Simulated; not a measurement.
HgO single point

Input file of the program:

```yaml
crystal:
  lattice:
    - [6.621152, 0.0, 0.0]
    - [0.0, 5.527689, 0.0]
    - [0.0, 0.0, 3.526295]
  atoms:
    - { symbol: Hg, position: [0.1136, 0.25, 0.2456] }
    - { symbol: Hg, position: [0.3864, 0.75, 0.7456] }
    - { symbol: Hg, position: [0.6136, 0.25, 0.2544] }
    - { symbol: Hg, position: [0.8864, 0.75, 0.7544] }
    - { symbol: O, position: [0.3592, 0.25, 0.5955] }
    - { symbol: O, position: [0.1408, 0.75, 0.0955] }
    - { symbol: O, position: [0.8592, 0.25, 0.9045] }
    - { symbol: O, position: [0.6408, 0.75, 0.4045] }
  symmetry: { tolerance: 0.0003 }
kpoints:
  mp_grid: { grid: [4, 5, 7], shift: [0, 0, 0] }
  band_path:
    path:
      - [0.0, 0.0, 0.0]
      - [0.5, 0.0, 0.0]
      - [0.5, 0.5, 0.0]
      - [0.0, 0.5, 0.0]
      - [0.0, 0.0, 0.0]
      - [0.0, 0.0, 0.5]
      - [0.5, 0.0, 0.5]
      - [0.5, 0.5, 0.5]
      - [0.0, 0.5, 0.5]
      - [0.0, 0.0, 0.5]
      - [0.5, 0.0, 0.0]
    npoints: 6
magnetization:
  spin_polarized: false
scf:
  occupations: { method: methfessel_paxton, width: 0.0234 }
  lower_state_search: "off"
  max_iter: 200
hamiltonian:
  pseudopotentials: { kind: paw }
  xc: pbe
basis:
  ecutwfc: 420
  fft_grid_basis: typed
output:
  forces: true
  stress: true
  eigenvalues: true
  bader: true
  populations: true
  elf: true
  write_potential: true
  volumetric_format: npy
  dos:
    e_range: [-12, 8]
    de: 0.05
    projected: { site_lists: { Hg: [Hg], O: [O] } }
checkpoint:
  read: saved_state
```

The saved state is an earlier solution for the same cell, perhaps on another mesh. 

Excerpt of what it printed:

```
Pseudopotentials: kind: paw
Pseudopotential: Hg, paw, valence charge 20, recommended cutoff 420 eV (normal), Hg.paw
Pseudopotential: O, paw, valence charge 6, recommended cutoff 420 eV (normal), O.paw
Functional definition: PBE
  exchange = pbe_x(kappa = kappa, mu = beta*pi^2/3)
  correlation = pbe_c(beta = beta)
Crystal: 8 atoms, lattice volume = 129.061 Å³
Basis set: ecut = 420 eV, 2515 PW (Γ), exchange–correlation on 90×80×48 points (8 copies of the dense FFT grid, shifted against one another)
Bands: 63, of which v1, the nominal top of the filled ones, is band 52 counted from 1 (51 counted from 0)
Symmetry: 8 space group operations
Space group: Pnma (ITA 62), of the structure as read, at distance tolerance 1.5e-3 Å
k-points: 36 of 140
Initial density: read from a saved state, or passed on in memory by an earlier SCF of this step, an earlier step, the calling program or the single point that the run made first
Functional: x = pbe(κ = 0.804, μ = 0.2195), c = pbe(β = 0.0667)
Free energy (F): -57515.9239 eV
Harris-Foulkes:  -57515.9239 eV  (|F-HF|=1.12e-8)
Internal energy: -57515.9239 eV  (E = F + TS)
E sigma→0 (E₀):  -57515.9239 eV
Fermi energy:    11.4883 eV
--- Per-component energies (eV) ---
  E_band       = -1676.3019
  E_kinetic    = 3105.2802
  E_local      = -11841.1455  (includes V_loc(G=0)·N_el)
  E_nonlocal   = 487.5614
  E_hartree    = 4947.5184
  E_xc         = -1172.7737
  E_vxc        = -1420.3879  (∫ρ·V_xc dr)
  E_paw        = -40407.0495  (= ΣΔE_a)
  E_vpaw       = -1902.6618  (= ΣTr[D̂ρ^β])
  E_aug_tail   = 0.0135  (compensation charges beyond the density's cutoff)
  E_ewald      = -12635.3289
  E_smearing   = 0.0000  (= −TS)
--- Forces (eV/Å), atoms counted from 1 ---
  atom   1  Hg    -0.2229     0.0000    -0.1231
  atom   2  Hg     0.2229     0.0000    -0.1231
  atom   3  Hg    -0.2229     0.0000     0.1231
  atom   4  Hg     0.2229     0.0000     0.1231
  atom   5  O      0.2473     0.0000    -0.0721
  atom   6  O     -0.2473     0.0000    -0.0721
  atom   7  O      0.2473     0.0000     0.0721
  atom   8  O     -0.2473     0.0000     0.0721
--- Stress (GPa, compression-positive) ---
        4.4514       0.0000       0.0000
        0.0000       4.0911       0.0000
        0.0000       0.0000       4.6565
  P = ⅓ Tr σ = 4.3997 GPa (43.997 kbar)
--- Löwdin populations: 8 sites ---
  site symbol       q [e]
     0     Hg     18.8351
     1     Hg     18.8351
     2     Hg     18.8351
     3     Hg     18.8351
     4      O      7.0071
     5      O      7.0071
     6      O      7.0071
     7      O      7.0071
  spilling = 0.0061 (of n_electrons = 104.0000)
--- Bader charges: 8 sites ---
  site symbol  charge [e]  shift [e]
     0     Hg      0.9130     0.0006
     1     Hg      0.9130     0.0006
     2     Hg      0.9130     0.0006
     3     Hg      0.9130     0.0006
     4      O     -0.9130     0.0006
     5      O     -0.9130     0.0006
     6      O     -0.9130     0.0006
     7      O     -0.9130     0.0006
```

Total energies depend on the potentials used, so only differences within one code and one set of settings carry meaning.

Origin: a database entry at a rescaled volume.

Time and hardware: the run behind this (8 atoms in its input) took 88 s of wall time on one thread (processor not recorded). The program was a development build.
